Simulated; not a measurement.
Here is a calculation.

The input input.yaml:

```yaml
crystal:
  lattice:
    - [-1.417614195, 1.972290155, 4.22046575]
    - [1.417614195, -1.972290155, 4.22046575]
    - [1.417614195, 1.972290155, -4.22046575]
  atoms:
    - { symbol: Pd, position: [0.33342373, 0.33342373, 0.0] }
    - { symbol: Pd, position: [0.66657627, 0.66657627, 0.0] }
    - { symbol: Nb, position: [0.0, 0.0, 0.0] }
hamiltonian:
  xc: pbesol
  pseudopotentials: { kind: paw }
kpoints:
  mp_grid: { grid: [11, 11, 11] }
scf:
  occupations: { method: fermi_dirac, width: 0.05 }
output:
  forces: true
  stress: true
  eigenvalues: true
  write_density: true
  write_potential: true
  elf: true
  volumetric_format: npy
relax:
  f_tol: 0.01
  max_steps: 40
  cell: { stress_tol: 0.05, p_target: 2.0 }
```

Potentials or basis: built-in PAW.

Run with:

```sh
$ dft run input.yaml --threads 2 --pin off --max-ram 5632MiB --backend cpu --events-out ev --progress --plain --runs-dir out
```

Question: Estimate the relaxed cell.

Answer: a = 4.802 Å, b = 4.802 Å, c = 4.802 Å, α = 146.19°, β = 132.01°, γ = 59.99°.

Question: What does it give for the relaxed volume?

Answer: 15.12 Å³/atom.

Question: What does it give for the space group after relaxing (to 0.05 Å)?

Answer: Immm (No. 71).

Step by step:
```
step  energy change (eV)  largest force (eV/Å)  volume (Å³)
   1              0.0000                0.0680        47.20
   2             -0.0291                0.0017        45.60
   3             -0.0272                0.0029        45.37
   4             -0.0271                0.0040        45.37
   5             -0.0271                0.0003        45.37
   6             -0.0266                0.0002        45.37
```

Caveat: the plane-wave basis is chosen anew once the cell has moved, so the energies of steps on either side of that aren't comparable; the PAW data sets come from PBE, with cores solved anew for the run's functional, which leaves a small shift of forces and pressure.

Timing: the PBEsol cell relaxation behind this (3 atoms in its input) took 60 s of wall time on 2 threads of Intel Xeon Platinum 8259CL (Skylake/Cascade Lake), with a peak memory of 0.58 GiB. The host was shared, and the program was a development build.
